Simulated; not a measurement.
# KSbO3 — ⁴¹K nuclear quadrupole resonance

Cell: a computed structure from the Materials Project (it need not be an observed phase), taken as it stands.

Space group Fd-3m:1 (No. 227); a = 10.6287 Å.

| site | Wyckoff | site symmetry | x | y | z |
| --- | --- | --- | --- | --- | --- |
| K | 16c | .-3m | 0.3750 | 0.6250 | 0.8750 |
| Sb | 16d | .-3m | 0.3750 | 0.1250 | 0.8750 |
| O | 48f | 2.mm | 0.2500 | 0.2500 | 0.9458 |

One atom of each set is listed; the run and its k-mesh use a cell of 20 atoms with edges of 7.52, 7.52, 7.52 Å.

Level of theory: DFT, r2SCAN, plane waves and PAW, scalar-relativistic, 500 eV cutoff, Γ-centred 4×4×4 k-points, Fermi–Dirac smearing 0.02 eV.

⁴¹K: I = 3/2, Q = 73.40 mb (year-2017 value). Static lattice, zero field.

(1) At which frequencies do the ⁴¹K NQR lines lie?

(2) And for ³⁹K (I = 3/2, Q = 60.30 mb) on K?

Answers

(1) For I = 3/2 there is one line, ν = (|C_Q|/2)(1 + η²/3)^½.

```json
{"site": "K", "atoms": "4", "V_zz (10²¹ V/m²)": "8.89", "C_Q (MHz)": "15.8", "η": "0.00", "line frequencies (MHz)": "7.89"}
```

(2) C_Q scales with Q to 13.0 MHz, with lines at 6.48 MHz.

An axis of threefold or higher order runs through K, so V_zz lies along it and η is zero.

At this cell the r2SCAN pressure is -5 GPa, so with r2SCAN the cell would shrink if it were relaxed. The entry's cell may itself be off. The largest force is 0.4 eV/Å, so the atoms aren't at the calculated equilibrium and relaxing them would move these values.

Time and hardware: the run behind this (20 atoms in its input) took 51 s of wall time on one thread of Intel Xeon Platinum 8375C (Ice Lake). Command: `dft run input.yaml --threads 1 --pin off --max-ram 2560MiB --backend cpu --events-out ev --progress --plain --runs-dir out`. The host was shared, so the time is rough. The program was a development build.
